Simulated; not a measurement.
# MgO: checking an input

System: MgO, an experimental structure (space group Fm-3m); the cell holds 2 atoms. Source: COD entry 9006750, which need not be the ambient phase.

Computed with DFT, PBE, PAW, plane waves, scalar-relativistic.

```yaml
crystal:
  lattice:
    - [0.0, 2.113, 2.113]
    - [2.113, 0.0, 2.113]
    - [2.113, 2.113, 0.0]
  atoms:
    - { symbol: Mg, position: [0.0, 0.0, 0.0] }
    - { symbol: O, position: [0.5, 0.5, 0.5] }
hamiltonian:
  xc: pbe
  pseudopotentials: { kind: paw }
basis:
  ecutwfc: 420
kpoints:
  mp_grid: { grid: [9, 9, 9] }
scf:
  occupations: { method: gaussian, width: 0.02 }
  lower_state_search: "off"
  algorithm: density_mixing
  max_iter: 80
  mixing: { algorithm: anderson, ndim: 8, beta: 1.2 }
output:
  forces: true
  stress: true
```

Gaps of semilocal functionals run low against measured ones.

Launched as:
```sh
dft run input.yaml --threads 2 --pin off --max-ram 5120MiB --backend cpu --events-out ev --progress --plain --runs-dir out
```

Machine: 2 threads of Arm Neoverse V1 (shared host).

Problem. Does the program run this input?

Solution. No, it refuses it: invalid value for `scf.mixing.beta`: must be finite and in (0, 1]; got 1.2

Problem. What has to change?

Solution. The setting at fault is “Anderson, β 1.2, history 8”: with the default settings (MSR1 mixing, preconditioner none) the same cell converges in 6 iterations, with a gap of 4.65 eV on the k-mesh. Changes that cure it: β lowered to 0.3 (5 iterations).
